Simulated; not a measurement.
Here is a calculation.

input.yaml

```yaml
crystal:
  lattice:
    - [3.5624185427, 0.0, 0.0]
    - [-1.7812092714, 3.0851449569, 0.0]
    - [0.0, 0.0, 31.56326574]
  atoms:
    - { symbol: Te, position: [0.0, 0.0, 0.05676208] }
    - { symbol: Te, position: [0.3333333333, 0.6666666667, 0.28898622] }
    - { symbol: Te, position: [0.3333333333, 0.6666666667, 0.82440425] }
    - { symbol: Te, position: [0.3333333333, 0.6666666667, 0.17559575] }
    - { symbol: Te, position: [0.3333333333, 0.6666666667, 0.71101378] }
    - { symbol: Te, position: [0.0, 0.0, 0.94323792] }
    - { symbol: Mo, position: [0.3333333333, 0.6666666667, 0.0] }
    - { symbol: Mo, position: [0.0, 0.0, 0.23230601] }
    - { symbol: Mo, position: [0.0, 0.0, 0.76769399] }
hamiltonian:
  xc: pbesol
  pseudopotentials: { kind: paw }
kpoints:
  mp_grid: { grid: [7, 7, 1] }
scf:
  occupations: { method: fermi_dirac, width: 0.05 }
output:
  forces: true
  stress: true
  eigenvalues: true
relax:
  f_tol: 0.01
  max_steps: 40
  cell: { stress_tol: 0.05, p_target: 2.0 }
```

Potentials or basis: built-in PAW.

Run with:

```console
$ dft run input.yaml --threads 4 --pin off --max-ram 11264MiB --backend cpu --events-out ev --progress --plain --runs-dir out
```

**Question.** Estimate the band gap on the k mesh.

**Answer.** 0.76 eV, indirect (least direct gap 1.30 eV).

**Question.** Predict the relaxed volume.

**Answer.** 24.35 Å³/atom.

**Question.** What does it give for the space group after relaxing (to 0.05 Å)?

**Answer.** P-6m2 (No. 187).

Step by step:
| step | energy change (eV) | largest force (eV/Å) | volume (Å³) |
| --- | --- | --- | --- |
| 1 | 0.0000 | 0.1776 | 346.90 |
| 2 | 0.1555 | 0.6590 | 305.18 |
| 3 | -0.0136 | 0.1432 | 299.38 |
| 4 | -0.0204 | 0.1361 | 293.23 |
| 5 | -0.0295 | 0.1321 | 287.77 |
| 6 | -0.0339 | 0.1058 | 282.39 |
| 7 | -0.0310 | 0.1154 | 276.65 |
| 8 | -0.0417 | 0.1050 | 272.15 |
| 9 | -0.0192 | 0.1040 | 265.54 |
| 10 | -0.0532 | 0.5989 | 265.19 |
| 11 | -0.0352 | 0.2039 | 256.97 |
| 12 | -0.0369 | 0.1416 | 252.41 |
| 13 | -0.0441 | 0.1399 | 248.48 |
| 14 | -0.0499 | 0.1387 | 244.61 |
| 15 | -0.0535 | 0.1377 | 240.72 |
| 16 | -0.0565 | 0.0712 | 237.02 |
| 17 | -0.0584 | 0.2634 | 233.14 |
| 18 | -0.0446 | 0.1789 | 228.81 |
| 19 | -0.0731 | 0.0828 | 226.45 |
| 20 | -0.0596 | 0.1002 | 221.96 |
| 21 | -0.0882 | 0.0855 | 221.59 |
| 22 | -0.0716 | 0.0143 | 219.64 |
| 23 | -0.0659 | 0.0050 | 219.14 |
| 24 | -0.0583 | 0.0041 | 219.14 |

Caveat: the volume moved by over 15 %; odd divisions of the mesh miss points on the zone boundary, where band edges often lie, so the gap on the mesh can be too wide; the plane-wave basis is chosen anew once the cell has moved, so the energies of steps on either side of that aren't comparable; spin-orbit coupling is left out, which moves the levels of the heavy elements; the PAW data sets come from PBE, with cores solved anew for the run's functional, which leaves a small shift of forces and pressure. Expect the measured gap to be larger: semilocal functionals such as PBEsol lack the derivative discontinuity.

Cost: a run of the PBEsol cell relaxation behind this (9 atoms in its input) needed 4.1 min of wall time on 4 threads of Arm Neoverse V1, with a peak memory of 0.95 GiB. The host was shared with other jobs. The program was a development build.
